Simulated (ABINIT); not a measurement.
Crystal: InP.

```
In P
1.0
     4.16811    0.00000    0.00000
    -2.08406    3.60969    0.00000
     0.00000    0.00000    6.83999
In P
2 2
Direct
  0.33333 0.66667 0.00020
  0.66667 0.33333 0.50020
  0.33333 0.66667 0.37480
  0.66667 0.33333 0.87480
```

Measurements of this composition are mostly on another form, of space group No. 216.

Base run:

```yaml
Program: ABINIT 10.8.3 (patched build)
Functional: AM05
Potentials_or_basis: JTH PAW PBE v2.0
Cutoff: 599 eV
k_mesh: 7 × 7 × 4
Occupations: fermi-dirac, width 0.05 eV
Spin: no spin polarisation
```

Its results: band gap on the k mesh 0.63 eV, direct; pressure -0.6 GPa; largest force 0.006 eV/Å.

Question: The run is repeated on the same cell with these changes: functional from AM05 to SOGGA. What comes out?

Answer: Band gap on the k mesh 0.59 eV, direct; pressure -1.6 GPa; largest force 0.005 eV/Å.

Caveats: the PAW data sets were made with another functional, which shifts forces and pressure a little; spin-orbit coupling is left out, which moves the levels of the heavy elements.

Wall time of the runs with 4 atoms in the input: AM05 band structure, 2.9 min; SOGGA band structure, 3.4 min. They ran on one thread of Arm Neoverse V1. Launch command: `abinit run.abi > log 2>&1`. Each time covers all that its run computed. The hosts were shared, so the times are rough.
